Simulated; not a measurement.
Property card for Rb₃Ag

Computed with DFT r2SCAN, scalar-relativistic, plane waves, PAW.

Cutoff 500 eV; k points 8×8×8 on the computed 4-atom cell (Γ-centred); Gaussian smearing, width 0.10 eV; no spin polarisation.

The structure is relaxed at this level of theory with its symmetry kept. Whether it is the stable form of this composition wasn't checked.

It takes space group Pm-3m (No. 221, cubic). The conventional cell has a = 6.057 Å, b = 6.057 Å, c = 6.057 Å, α = 90.00°, β = 90.00°, γ = 90.00°. Rb (site symmetry 4/mmm) has 8 Rb at 4.28 Å and 4 Ag at 4.28 Å as nearest neighbours. Ag (site symmetry m-3m) has 12 Rb at 4.28 Å as nearest neighbours.

| Item | Value |
| --- | --- |
| Volume per atom | 55.56 Å³ |
| Formation energy from the elements' standard states (uncorrected) | +0.180 eV/atom |
| Generalised Kohn–Sham band gap | none (metal) |
| Density of states at the Fermi level | 1.22 states/eV per cell |
| Löwdin character within 0.5 eV of the Fermi level | Rb 5s 75 %, Ag 5s 7 %, unprojected 16 % |
| Bulk modulus | 4.6 GPa |
| Its pressure derivative | 4.0 |

Run times: 8 of the runs behind this needed 9 s to 2.4 min of wall time each (median 34 s), on one thread (processor not recorded). Among them: r2SCAN single point (5 runs), 32 s to 2.4 min each; r2SCAN cell relaxation, 2.4 min. Each time covers all that its run computed. The program was a development build.
